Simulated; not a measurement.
ScCd under strains and displacements

All numbers below come from an electronic-structure code, DFT PBE, scalar-relativistic, plane waves, PAW.

Settings: cutoff 420 eV, Γ-centred mesh 12×12×12 on the computed 2-atom cell, Gaussian smearing of 0.10 eV; no spin polarisation.

Reference cell:

```
Sc Cd
1.0
     3.52626    0.00000    0.00000
     0.00000    3.52626    0.00000
     0.00000    0.00000    3.52626
Sc Cd
1 1
Cartesian
  1.7631 1.7631 1.7631
  0.0000 0.0000 0.0000
```

Each variant moves atoms of this cell by the vectors given, if any (Å), and then applies a symmetric strain (tensor components, Cartesian axes). The reference cell isn't relaxed at this level. Energies are per atom at zero smearing, counted from the lowest variant. Pressure is positive in compression.

1. strain (xx yy zz yz xz xy, %) 3.04 3.04 3.04 0.00 0.00 0.00
2. strain (xx yy zz yz xz xy, %) 4.64 4.64 4.64 0.00 0.00 0.00
3. strain (xx yy zz yz xz xy, %) 0.61 0.61 0.61 0.00 0.00 0.00
4. strain (xx yy zz yz xz xy, %) 2.42 2.42 2.42 0.00 0.00 0.00
5. strain (xx yy zz yz xz xy, %) -3.13 -3.37 -1.75 -0.41 -0.13 0.20; moves: Sc1 (0.119, -0.064, -0.210); Cd2 (-0.119, 0.064, 0.210)

```tsv
result	ΔE (meV/atom)	P (GPa)	largest force (eV/Å)
A	14.7	-3.40	0.00
B	360.2	14.24	2.83
C	0.0	-0.29	0.00
D	62.8	-6.22	0.00
E	25.2	-4.29	0.00
```

Problem. Which variant gave which result?

Solution. A is 4, B is 5, C is 3, D is 2, E is 1. The pressure falls as the cell grows: from the smallest volume to the largest the variants are 5, 3, 4, 1, 2.

Cost: 5 timed runs behind this (PBE single point; inputs of 2 atoms) took 3 to 40 s of wall time each (median 3.3 s), on one thread (processor not recorded). The program was a development build.
